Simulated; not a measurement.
# NaAg2: convergence with ecutrho ratio

Input of the first run (ecutrho ratio 4); the others differ in this setting and in those tied to it:

Contents of input.yaml:

```yaml
crystal:
  lattice:
    - [0.0, 3.9615, 3.9615]
    - [3.9615, 0.0, 3.9615]
    - [3.9615, 3.9615, 0.0]
  atoms:
    - { symbol: Ag, position: [0.125, 0.625, 0.125] }
    - { symbol: Ag, position: [0.125, 0.125, 0.625] }
    - { symbol: Ag, position: [0.625, 0.125, 0.125] }
    - { symbol: Ag, position: [0.125, 0.125, 0.125] }
    - { symbol: Na, position: [0.75, 0.75, 0.75] }
    - { symbol: Na, position: [0.5, 0.5, 0.5] }
hamiltonian:
  xc: r2scan
  pseudopotentials: { kind: paw, source: jth }
kpoints:
  mp_grid: { grid: [5, 5, 5] }
scf:
  occupations: { method: cold, width: 0.05 }
output:
  forces: true
  stress: true
  eigenvalues: true
basis:
  ecutrho_ratio: 4
```

Potentials or basis: JTH PAW.

Launch:

```console
$ dft run input.yaml --threads 2 --pin off --max-ram 5632MiB --backend cpu --events-out ev --progress --plain --runs-dir out
```

Hardware: 2 threads of Arm Neoverse V2, with other jobs on the host.

```tsv
ecutrho ratio	energy less the tightest run, at zero smearing (meV/atom)	SCF cycles	CPU time (s)	peak memory (GiB)
4	0.00	10	38	2.3
5	0.00	10	41	3
6	0.00	10	49	4
8	0.00	10	56	5
10	refused	-	-	-
12	refused	-	-	-
```

Against the tightest run, the energy stays within 1 meV/atom from 4 on. The tightest run that finished is the yardstick and may itself not be fully converged.
